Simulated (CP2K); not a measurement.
BW:

```
W B
1.0
     4.52618    0.00000    0.00000
    -3.42182    2.96268    0.00000
     0.00000    0.00000    3.09513
W B
2 2
Cartesian
  -2.2724 2.5342 0.7738
  3.3768 0.4284 2.3213
  0.0672 1.6621 0.7738
  1.0372 1.3005 2.3213
```

The cell comes from a database or a generator and needn't be the stable form of this composition.

Base run:

| Property | Result |
| --- | --- |
| Program | CP2K 2026.2 |
| Functional | PW91 |
| Potentials or basis | POTENTIAL_UZH W GTH-PBE-q14, B GTH-PBE-q3; TZVP-MOLOPT-PBE-GTH basis |
| Density cutoff | 9184 eV |
| k mesh | 9 × 9 × 9 |
| Occupations | fermi-dirac, width 0.05 eV |
| Spin | no spin polarisation |

Its results: band gap on the k mesh none (metal or under the smearing width); pressure 2.3 GPa; largest force 0.053 eV/Å.

The run is repeated on the same cell with these changes: functional from PW91 to M06-L. What comes out?

Band gap on the k mesh none (metal or under the smearing width); pressure -3.9 GPa; largest force 0.165 eV/Å.

Caveats: the potentials were made for another functional, which shifts forces and pressure; the basis of atomic orbitals isn't converged, which shifts pressures, moduli and gaps; spin-orbit coupling is left out, which moves the levels of the heavy elements (some runs).

Wall times with 4 atoms in the input: PW91 single point, 3.2 min; M06-L band structure, 7.1 min. They ran on one thread of Arm Neoverse V1. Launch command of the longer: `OMP_NUM_THREADS=1 cp2k.psmp -i bw_bands.inp -o bw_bands.out`. This isn't a like-for-like benchmark. The hosts were shared, so the times are rough.
